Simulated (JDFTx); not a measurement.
**CsI under changes of volume**

One of the cells (59.551 Å³/atom); the others are scaled copies at fixed shape and fractional positions:

```xyz
2
Lattice="0.0000 3.9051 3.9051 3.9051 0.0000 3.9051 3.9051 3.9051 0.0000" Properties=species:S:1:pos:R:3 pbc="T T T"
Cs    0.0000    0.0000    0.0000
I     3.9051    3.9051    3.9051
```

The cell comes from a database or a generator and needn't be the stable form of this composition.

- Program: JDFTx 1.7.0 (patched build)
- Functional: PBE
- Potentials or basis: PseudoDojo-SR-PBE-0.5-standard
- Cutoff: 952 eV
- Density cutoff: 3810 eV
- k mesh: 6 × 6 × 6
- Occupations: fermi-dirac, width 0.05 eV
- Spin: no spin polarisation

```csv
volume (Å³/atom),energy over the lowest point (meV/atom),pressure (GPa),gap on the mesh (eV)
55.978,?,?,?
57.169,5.34,0.5,3.99
58.360,2.11,0.3,3.94
59.551,0.39,0.1,3.90
60.742,0.00,0.0,3.86
61.933,0.79,-0.2,3.82
63.124,2.63,-0.3,3.78
```

Question: What does the run at 55.978 Å³/atom give?

Answer: Energy over the lowest point 10.27 meV/atom; pressure 0.8 GPa; gap on the mesh 4.03 eV.

Worked out: A Birch-Murnaghan fit of order 3 (a polynomial in V^(-2/3)) to the other rows has its minimum at 60.52 Å³/atom with B0 = V·E''(V) = 8.3 GPa and B' = 5.2. It gives 10.27 meV/atom at 55.978 Å³/atom, against the run's 10.27, and -dE/dV = 0.8 GPa, against 0.8. A straight line through the other rows of the gap, of slope -2.09 eV per unit of ln V (its deformation potential), extrapolates to 4.03 eV, against the run's 4.03.

Energies are extrapolated to zero smearing.

Caveats: the empty levels aren't tightly converged; spin-orbit coupling is left out, which moves the levels of the heavy elements.

Run times: 7 timed runs behind this (PBE equation of state; inputs of 2 atoms) took 1.9 to 2.2 min of wall time each (median 1.9 min), on one thread of Intel Xeon Platinum 8488C (Sapphire Rapids). Launch command: `jdftx -c 1 -i CsI.in -o CsI.out`. The hosts were shared, so the times are rough.
